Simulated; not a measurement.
**B₂W — quadrupolar parameters**

The cell is a computed structure from the Materials Project (it need not be an observed phase), taken as it stands.

```
CELL_PARAMETERS angstrom
3.01515 0.00000 0.00000
-1.50758 2.61120 0.00000
0.00000 0.00000 13.95671
ATOMIC_POSITIONS crystal
B 0.33333 0.66667 0.52328
B 0.66667 0.33333 0.47672
B 0.00000 0.00000 0.25000
B 0.33333 0.66667 0.97672
B 0.66667 0.33333 0.25000
B 0.66667 0.33333 0.02328
B 0.33333 0.66667 0.75000
B 0.00000 0.00000 0.75000
W 0.33333 0.66667 0.13558
W 0.66667 0.33333 0.63558
W 0.33333 0.66667 0.36442
W 0.66667 0.33333 0.86442
```

Sites (sets of like atoms) are named by element and the number of their first atom in this list.

Computed with an electronic-structure code: DFT, r2SCAN, plane waves and PAW (field gradients read without the response of the frozen cores, which leaves them typically 4 to 6 % off), scalar-relativistic, 500 eV cutoff, Γ-centred 13×13×3 k-points, Fermi–Dirac smearing 0.05 eV.

Conventions: |V_zz| ≥ |V_yy| ≥ |V_xx|, η = (V_xx − V_yy)/V_zz, C_Q = eQV_zz/h. Directions are in the Cartesian axes of the cell vectors above, for the atom listed; none is given where the gradient is under 0.02 or η is above 0.95.

```
site  first atom                        first shell  V_zz (10²¹ V/m²)     η  direction of V_zz (x, y, z)
  B1           1  3 B at 1.86 Å, 4 W at 2.22–2.34 Å             -0.75  0.00               0.00 0.00 1.00
  B3           3  3 B at 1.74 Å; also 6 W at 2.36 Å             0.013  0.00                            –
  B5           5  3 B at 1.74 Å; also 6 W at 2.36 Å              0.16  0.00               0.00 0.00 1.00
   W           9                10 B at 2.22–2.36 Å            -10.88  0.00               0.00 0.00 1.00
```

An axis of threefold or higher order runs through B1, B3, B5 and W, so V_zz lies along it and η is zero.

The run finds no gap above 0.1 eV (a metal, or nearly one), so the gradients can move by 10 % or more with the k-mesh. Without spin–orbit coupling the gradients at and beside W can be off by some per cent, at some sites by more.

Time and hardware: the run behind this (12 atoms in its input) took 27 s of wall time on one thread of Intel Xeon Platinum 8488C (Sapphire Rapids), with a peak memory of 0.79 GiB. The command was `dft run input.yaml --threads 1 --pin off --max-ram 3072MiB --backend cpu --events-out ev --progress --plain --runs-dir out`. The host was shared, so the time is rough. The program was a development build.
